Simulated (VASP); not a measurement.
VAu4:

```
Au V
1.0
    -3.24553    3.24553    2.01503
     3.24553   -3.24553    2.01503
     3.24553    3.24553   -2.01503
Au V
4 1
Direct
  0.20474 0.60342 0.80816
  0.79526 0.39658 0.19184
  0.60342 0.79526 0.39867
  0.39658 0.20474 0.60133
  0.00000 0.00000 0.00000
```

The cell is a database's computed one.

Base run:

| Item | Value |
| --- | --- |
| Program | VASP 6.6.1 |
| Functional | PBE |
| Potentials or basis | VASP PAW PBE potentials, release 64 (Au, V_sv) |
| Cutoff | 520 eV |
| k mesh | 6 × 6 × 6 |
| Occupations | fermi-dirac, width 0.05 eV |
| Spin | collinear spin, ferromagnetic start |
| Starting moments | [0.0, 0.0, 0.0, 0.0, 2.0] μB |
| Hubbard terms | Au d U = 2 eV, V d U = 2 eV |

Its results: band gap on the k mesh none (metal or under the smearing width); pressure 3.9 GPa; net moment 2.52 μB per cell; site moments Au -0.01; V +2.32 μB; largest force 0.084 eV/Å.

The run is repeated on the same cell with these changes: hubbard terms from Au d U = 2 eV, V d U = 2 eV to Au d U = 8 eV, V d U = 8 eV. What comes out?

Band gap on the k mesh none (metal or under the smearing width); pressure 7.1 GPa; net moment 3.36 μB per cell; site moments Au -0.01; V +3.08 μB; largest force 0.320 eV/Å.

Caveats: the U is typed as a test and isn't derived for this compound.

Cost: of two timed runs behind this (PBE+U single point; inputs of 5 atoms), the shorter needed 5.6 min of wall time and the longer 11 min, on one MPI rank of AMD EPYC 9R45 (Zen 5). Launch command: `mpirun -np 1 vasp_std > vasp.out`. The hosts were shared, so the times are rough.
